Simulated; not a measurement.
## Ge: stiffness from a series of strains

```
CELL_PARAMETERS angstrom
3.99759 0.00000 0.00000
-1.99879 3.46201 0.00000
0.00000 0.00000 6.59938
ATOMIC_POSITIONS crystal
Ge 0.66667 0.33333 0.06290
Ge 0.33333 0.66667 0.56290
Ge 0.66667 0.33333 0.43710
Ge 0.33333 0.66667 0.93710
```

Atoms are numbered in the order listed.

Structure from Materials Project entry mp-1007760 (possibly hypothetical), not relaxed further.

Computed with DFT, PBEsol, all-electron LAPW, scalar-relativistic.

Sampling and basis: a Γ-centred 11×11×6 k mesh, Fermi–Dirac smearing of 0.05 eV, basis error target 1 meV/atom, no spin polarisation.

The strain is applied along the Cartesian axes of the cell as listed (γ is the engineering shear, twice εxy = εyz = εzx). Fractional coordinates are held (clamped ions).

σ is the change of stress from the unstrained cell, whose pressure is -0.05 GPa (positive in compression); in σ tension is positive, so slopes are stress–strain coefficients at that pressure. In a metal the k mesh adds noise.

Only quantities that a quadratic follows smoothly over the whole series are listed; rougher ones are left out.

```tsv
γ	σxy (GPa)	σyz (GPa)
-0.0300	-2.05	-1.45
-0.0200	-1.37	-0.97
-0.0100	-0.68	-0.48
0.0000	0.00	0.00
0.0100	0.68	0.48
0.0300	2.02	1.43
```

**Question.** Fit the series and read off the stiffness at zero strain.

**Answer.** Least-squares fits y = p0 + p1 x + p2 x² to the rows give σxy (GPa): p1 = 67.9, p2 = -18; σyz (GPa): p1 = 48, p2 = -12.

**Question.** One run, at γ = 0.0200, is withheld. Predict its row.

**Answer.** The fits give 1.35, 0.96; the run gave 1.36, 0.96.

Cost: 7 timed runs behind this (inputs of 4 atoms) took 3 to 8.5 min of wall time each (median 4.2 min), on one thread of Arm Neoverse V2 or Intel Xeon 6975P-C (Granite Rapids). Launch command: `dft run input.yaml --threads 1 --pin off --max-ram 6144MiB --backend cpu --events-out ev --progress --plain --runs-dir out`. The hosts were shared, and the program was a development build.
